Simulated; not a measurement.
# Ti2O: the cost of one run

Computed with an electronic-structure code (DFT, levels as named, plane waves, PAW, unless a step's input says otherwise).

## 1. The structure to begin with

Symmetry: P-3m1, No. 164, trigonal system. Conventional cell: a = 2.919 Å, b = 2.919 Å, c = 4.713 Å, α = 90.00°, β = 90.00°, γ = 120.00°. Around Ti (site symmetry 3m) lie 3 O at 2.14 Å. O (site symmetry -3m) has 6 Ti at 2.14 Å as nearest neighbours.

Coordinates:

```cif
data_structure
_symmetry_space_group_name_H-M 'P 1'
_symmetry_Int_Tables_number 1
_cell_length_a 2.9194
_cell_length_b 2.9194
_cell_length_c 4.7130
_cell_angle_alpha 90.000
_cell_angle_beta 90.000
_cell_angle_gamma 120.000
_cell_volume 34.79
loop_
_atom_site_label
_atom_site_type_symbol
_atom_site_fract_x
_atom_site_fract_y
_atom_site_fract_z
_atom_site_occupancy
Ti1 Ti 0.66667 0.33333 0.27874 1
Ti2 Ti 0.33333 0.66667 0.72126 1
O1 O 0.00000 0.00000 0.00000 1
```

## 2. Relaxation with PBE

The input, input.yaml:

```yaml
crystal:
  lattice:
    - [2.9194, 0.0, 0.0]
    - [-1.4597, 2.52827456, 0.0]
    - [0.0, 0.0, 4.713]
  atoms:
    - { symbol: Ti, position: [0.66666667, 0.33333333, 0.27874] }
    - { symbol: Ti, position: [0.33333333, 0.66666667, 0.72126] }
    - { symbol: O, position: [0.0, 0.0, 0.0] }
  symmetry: { tolerance: 0.0003 }
hamiltonian:
  xc: pbe
  pseudopotentials: { kind: paw }
basis:
  ecutwfc: 420
magnetization:
  spin_polarized: false
scf:
  occupations: { method: fermi_dirac, width: 0.1 }
kpoints:
  mp_grid: { grid: [11, 11, 6], shift: [0, 0, 0] }
output:
  forces: true
  stress: true
  eigenvalues: true
relax:
  max_steps: 60
  cell: {}
```

Command:

```bash
$ dft run input.yaml --threads 2 --pin off --max-ram 5632MiB --backend cpu --events-out ev --progress --plain --runs-dir out
```

Q: Estimate wall time and peak memory on 2 threads of Intel Xeon 6975P-C (Granite Rapids), shared host.

About 8.6 s, with a peak of 0.42 GiB.
